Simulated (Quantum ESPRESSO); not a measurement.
A run of Quantum ESPRESSO 7.5 is set up as follows.

The input pw.in:

```
&CONTROL
  calculation = 'scf'
  prefix = 'pwscf'
  outdir = './tmp'
  pseudo_dir = './pseudo'
  tprnfor = .true.
  tstress = .true.
  disk_io = 'low'
/
&SYSTEM
  ibrav = 0
  nat = 2
  ntyp = 2
  ecutwfc = 66
  nbnd = 20
  input_dft = 'XC-000I-000I-120L-135L-000I-000I'
  occupations = 'smearing'
  smearing = 'fd'
  degauss = 0.00367493
/
&ELECTRONS
  conv_thr = 4d-10
  electron_maxstep = 120
  mixing_beta = 0.5
/
ATOMIC_SPECIES
Hg   200.5920 Hg.upf
S     32.0600 S.upf
CELL_PARAMETERS angstrom
   0.0000000000    2.7907650000    2.7907650000
   2.7907650000    0.0000000000    2.7907650000
   2.7907650000    2.7907650000    0.0000000000
ATOMIC_POSITIONS crystal
Hg     0.0000000000    0.0000000000    0.0000000000
S      0.5000000000    0.5000000000    0.5000000000
K_POINTS automatic
8 8 8 0 0 0
```

Contents of bands.in:

```
&CONTROL
  calculation = 'bands'
  prefix = 'pwscf'
  outdir = './tmp'
  pseudo_dir = './pseudo'
  disk_io = 'low'
  verbosity = 'high'
/
&SYSTEM
  ibrav = 0
  nat = 2
  ntyp = 2
  ecutwfc = 66
  nbnd = 20
  input_dft = 'XC-000I-000I-120L-135L-000I-000I'
  occupations = 'smearing'
  smearing = 'fd'
  degauss = 0.00367493
/
&ELECTRONS
  conv_thr = 1d-08
  electron_maxstep = 120
  mixing_beta = 0.5
  diago_full_acc = .true.
/
ATOMIC_SPECIES
Hg   200.5920 Hg.upf
S     32.0600 S.upf
CELL_PARAMETERS angstrom
   0.0000000000    2.7907650000    2.7907650000
   2.7907650000    0.0000000000    2.7907650000
   2.7907650000    2.7907650000    0.0000000000
ATOMIC_POSITIONS crystal
Hg     0.0000000000    0.0000000000    0.0000000000
S      0.5000000000    0.5000000000    0.5000000000
K_POINTS crystal
60
 0.0000000000  0.0000000000  0.0000000000 1
 0.0625000000  0.0000000000  0.0625000000 1
 0.1250000000  0.0000000000  0.1250000000 1
 0.1875000000  0.0000000000  0.1875000000 1
 0.2500000000  0.0000000000  0.2500000000 1
 0.3125000000  0.0000000000  0.3125000000 1
 0.3750000000  0.0000000000  0.3750000000 1
 0.4375000000  0.0000000000  0.4375000000 1
 0.5000000000  0.0000000000  0.5000000000 1
 0.5000000000  0.0625000000  0.5625000000 1
 0.5000000000  0.1250000000  0.6250000000 1
 0.5000000000  0.1875000000  0.6875000000 1
 0.5000000000  0.2500000000  0.7500000000 1
 0.4375000000  0.3125000000  0.7500000000 1
 0.3750000000  0.3750000000  0.7500000000 1
 0.3375000000  0.3375000000  0.6750000000 1
 0.3000000000  0.3000000000  0.6000000000 1
 0.2625000000  0.2625000000  0.5250000000 1
 0.2250000000  0.2250000000  0.4500000000 1
 0.1875000000  0.1875000000  0.3750000000 1
 0.1500000000  0.1500000000  0.3000000000 1
 0.1125000000  0.1125000000  0.2250000000 1
 0.0750000000  0.0750000000  0.1500000000 1
 0.0375000000  0.0375000000  0.0750000000 1
 0.0000000000  0.0000000000  0.0000000000 1
 0.0625000000  0.0625000000  0.0625000000 1
 0.1250000000  0.1250000000  0.1250000000 1
 0.1875000000  0.1875000000  0.1875000000 1
 0.2500000000  0.2500000000  0.2500000000 1
 0.3125000000  0.3125000000  0.3125000000 1
 0.3750000000  0.3750000000  0.3750000000 1
 0.4375000000  0.4375000000  0.4375000000 1
 0.5000000000  0.5000000000  0.5000000000 1
 0.5250000000  0.4500000000  0.5250000000 1
 0.5500000000  0.4000000000  0.5500000000 1
 0.5750000000  0.3500000000  0.5750000000 1
 0.6000000000  0.3000000000  0.6000000000 1
 0.6250000000  0.2500000000  0.6250000000 1
 0.5833333333  0.2500000000  0.6666666667 1
 0.5416666667  0.2500000000  0.7083333333 1
 0.5000000000  0.2500000000  0.7500000000 1
 0.5000000000  0.2857142857  0.7142857143 1
 0.5000000000  0.3214285714  0.6785714286 1
 0.5000000000  0.3571428571  0.6428571429 1
 0.5000000000  0.3928571429  0.6071428571 1
 0.5000000000  0.4285714286  0.5714285714 1
 0.5000000000  0.4642857143  0.5357142857 1
 0.5000000000  0.5000000000  0.5000000000 1
 0.4821428571  0.4821428571  0.5357142857 1
 0.4642857143  0.4642857143  0.5714285714 1
 0.4464285714  0.4464285714  0.6071428571 1
 0.4285714286  0.4285714286  0.6428571429 1
 0.4107142857  0.4107142857  0.6785714286 1
 0.3928571429  0.3928571429  0.7142857143 1
 0.3750000000  0.3750000000  0.7500000000 1
 0.6250000000  0.2500000000  0.6250000000 1
 0.5937500000  0.1875000000  0.5937500000 1
 0.5625000000  0.1250000000  0.5625000000 1
 0.5312500000  0.0625000000  0.5312500000 1
 0.5000000000  0.0000000000  0.5000000000 1
```

Potentials or basis: PseudoDojo 0.4.1 SR PBE standard.

Run with:

```console
$ OMP_NUM_THREADS=1 pw.x -in pw.in > pw.out
$ OMP_NUM_THREADS=1 pw.x -in bands.in > bands.out
```

**Question.** What does it give for the pressure?

**Answer.** -4.4 GPa.

**Question.** Predict the band gap on the k mesh.

**Answer.** None (metal or under the smearing width).

Levels at the corners of the path, in eV from the Fermi level:
| point | band 11 | band 12 | band 13 | band 14 | band 15 | band 16 |
| --- | --- | --- | --- | --- | --- | --- |
| Γ | -1.25 | -1.25 | -1.25 | -0.95 | 9.48 | 9.48 |
| X | -4.36 | -2.47 | -2.47 | -1.72 | 6.62 | 8.91 |
| W | -3.64 | -3.25 | -3.25 | 2.12 | 6.23 | 7.29 |
| K | -4.08 | -3.63 | -1.49 | 0.77 | 6.31 | 7.93 |
| Γ | -1.25 | -1.25 | -1.25 | -0.95 | 9.48 | 9.48 |
| L | -4.87 | 0.11 | 0.11 | 3.09 | 4.68 | 5.52 |
| U | -4.08 | -3.63 | -1.49 | 0.77 | 6.31 | 7.93 |
| W | -3.64 | -3.25 | -3.25 | 2.12 | 6.23 | 7.29 |
| L | -4.87 | 0.11 | 0.11 | 3.09 | 4.68 | 5.52 |
| K | -4.08 | -3.63 | -1.49 | 0.77 | 6.31 | 7.93 |
| U | -4.08 | -3.63 | -1.49 | 0.77 | 6.31 | 7.93 |
| X | -4.36 | -2.47 | -2.47 | -1.72 | 6.62 | 8.91 |

Caveat: the potentials were made for another functional, which shifts forces and pressure; spin-orbit coupling is left out, which moves the levels of the heavy elements.

Run time: the AM05 band structure behind this (2 atoms in its input) took 49 s on one thread of Arm Neoverse V2. The host was shared with other jobs, which can slow a run.
